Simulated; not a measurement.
## Calculated electric field gradients for Rb2MgH4

The cell is a Materials Project structure (computed, not necessarily an observed phase), taken as it stands.

```yaml
crystal:
  lattice:
    - [8.26712, 0.00000, 0.00000]
    - [0.00000, 6.39784, 0.00000]
    - [0.00000, 0.00000, 11.23693]
  atoms:
    - { symbol: Rb, position: [0.16259, 0.25000, 0.58490] }
    - { symbol: Rb, position: [0.66259, 0.25000, 0.91510] }
    - { symbol: Rb, position: [0.83741, 0.75000, 0.41510] }
    - { symbol: Rb, position: [0.33741, 0.75000, 0.08490] }
    - { symbol: Rb, position: [0.49315, 0.25000, 0.30014] }
    - { symbol: Rb, position: [0.99315, 0.25000, 0.19986] }
    - { symbol: Rb, position: [0.50685, 0.75000, 0.69986] }
    - { symbol: Rb, position: [0.00685, 0.75000, 0.80014] }
    - { symbol: Mg, position: [0.22728, 0.25000, 0.91973] }
    - { symbol: Mg, position: [0.72728, 0.25000, 0.58027] }
    - { symbol: Mg, position: [0.77272, 0.75000, 0.08027] }
    - { symbol: Mg, position: [0.27272, 0.75000, 0.41973] }
    - { symbol: H, position: [0.30471, 0.48749, 0.84468] }
    - { symbol: H, position: [0.80471, 0.01251, 0.65532] }
    - { symbol: H, position: [0.69529, 0.98749, 0.15532] }
    - { symbol: H, position: [0.19529, 0.51251, 0.34468] }
    - { symbol: H, position: [0.69529, 0.51251, 0.15532] }
    - { symbol: H, position: [0.19529, 0.98749, 0.34468] }
    - { symbol: H, position: [0.30471, 0.01251, 0.84468] }
    - { symbol: H, position: [0.80471, 0.48749, 0.65532] }
    - { symbol: H, position: [0.00475, 0.25000, 0.92088] }
    - { symbol: H, position: [0.50475, 0.25000, 0.57912] }
    - { symbol: H, position: [0.99525, 0.75000, 0.07912] }
    - { symbol: H, position: [0.49524, 0.75000, 0.42089] }
    - { symbol: H, position: [0.81490, 0.25000, 0.42768] }
    - { symbol: H, position: [0.31490, 0.25000, 0.07232] }
    - { symbol: H, position: [0.18510, 0.75000, 0.57232] }
    - { symbol: H, position: [0.68510, 0.75000, 0.92768] }
```

Atoms are numbered from 1 in the order listed; like atoms form one site, named after its first atom.

All values are calculated (DFT, r2SCAN, plane waves and PAW, scalar-relativistic, 500 eV cutoff, Γ-centred 4×5×3 k-points, Fermi–Dirac smearing 0.02 eV), not measured.

C_Q = eQV_zz/h, which is 24.18 MHz for Q = 1 b and V_zz = 10²¹ V/m²; η = (V_xx − V_yy)/V_zz. Directions are in the Cartesian axes of the cell vectors above, for the atom listed; none is given where the gradient is under 0.02 or η is above 0.95.

| site | first atom | first shell | V_zz (10²¹ V/m²) | η | direction of V_zz (x, y, z) |
| --- | --- | --- | --- | --- | --- |
| Rb1 | 1 | 10 H at 2.83–3.49 Å | 1.53 | 0.82 | -0.26 0.00 0.96 |
| Rb5 | 5 | 9 H at 2.87–3.47 Å | -2.04 | 0.98 | – |
| Mg | 9 | 4 H at 1.84–1.86 Å | 0.40 | 0.54 | -0.09 0.00 1.00 |
| H13 | 13 | 1 Mg at 1.85 Å; also 3 Rb at 2.87–3.19 Å | 0.46 | 0.06 | 0.35 0.81 -0.47 |
| H21 | 21 | 1 Mg at 1.84 Å; also 2 Rb at 2.83–3.14 Å | 0.51 | 0.04 | 1.00 0.00 -0.01 |
| H25 | 25 | 1 Mg at 1.86 Å; also 4 Rb at 2.95–3.21 Å | 0.43 | 0.01 | -0.39 0.00 0.92 |

At H13, H21 and H25 V_zz points along its bond to Mg (within 1°) in each case.

Without spin–orbit coupling (the program notes it for Rb) the gradients can shift by some per cent, and by up to a factor of two, as the program warns. Where η is near 1 the sign of V_zz means little.

Hardware: 1 thread of Intel Xeon Platinum 8259CL CPU @ 2.50GHz (Skylake/Cascade Lake) (x86_64; 32 cores open to the job, memory cap 2.5 GiB, no GPU), a shared host with a load of 0.7 a core. Wall time 3.2 min, CPU time 3.2 min, peak memory 2.2 GiB.
